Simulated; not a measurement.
# GaAs: relaxation of cell and atoms with LDA

The system is GaAs.

```
As Ga
1.0
     2.67506    0.00000    0.00000
     0.00000    5.26948    0.00000
     0.00000    0.00000    2.82210
As Ga
1 1
Direct
  0.00000 0.00000 0.00061
  0.00000 0.50000 0.64939
```

Measurements of this composition are mostly on another form, of space group No. 216.

| Quantity | Value |
| --- | --- |
| Program | unnamed code |
| Task | relaxation of cell and atoms |
| Functional | LDA |
| Potentials or basis | built-in PAW |
| Cutoff | 420 eV (not typed: the program's choice for these potentials) |
| k mesh | 10 × 5 × 9 |
| Occupations | fermi-dirac, width 0.05 eV |
| Spin | no spin polarisation |

| Quantity | Value |
| --- | --- |
| Relaxed volume | 18.63 Å³/atom |
| Relaxed cell | a = 2.597 Å, b = 5.305 Å, c = 2.705 Å, α = 90.00°, β = 90.00°, γ = 90.00° |
| Space group after relaxing (to 0.05 Å) | Pmmm (No. 47) |
| Energy gained by relaxing | 50.4 meV/atom |
| Ionic steps | 8 |
| Pressure after relaxing | 0.0 GPa |
| Band gap on the k mesh | none (metal or under the smearing width) |

The path:
```
step  energy change (eV)  largest force (eV/Å)  volume (Å³)
   1              0.0000                0.0986        39.78
   2             -0.0544                0.0554        35.78
   3             -0.0681                0.0714        36.86
   4             -0.0804                0.0574        36.88
   5             -0.0964                0.0277        37.31
   6             -0.1006                0.0101        37.29
   7             -0.1013                0.0008        37.27
   8             -0.1008                0.0008        37.27
```

Final structure:
```yaml
crystal:
  lattice:
    - [2.59688, 0.00000, 0.00000]
    - [0.00000, 5.30540, 0.00000]
    - [0.00000, 0.00000, 2.70510]
  atoms:
    - { symbol: As, position: [0.00000, 0.00000, 0.82389] }
    - { symbol: Ga, position: [0.00000, 0.50000, 0.82611] }
```

Levels at points of the mesh, in eV from the Fermi level:
```csv
k point,band 12,band 13,band 14,band 15,band 16,band 17
"(0.00, 0.00, 0.00)",-8.18,-5.95,4.72,6.20,6.97,9.58
"(-0.50, 0.00, 0.00)",-6.47,-3.13,-2.56,-1.99,3.46,7.51
```

Run time: 23 s on 2 threads of Intel(R) Xeon(R) Platinum 8488C (Sapphire Rapids) (shared host), peak memory 0.46 GiB.

Caveat: the plane-wave basis is chosen anew once the cell has moved, so the energies of steps on either side of that aren't comparable; the PAW data sets come from PBE, with cores solved anew for the run's functional, which leaves a small shift of forces and pressure.
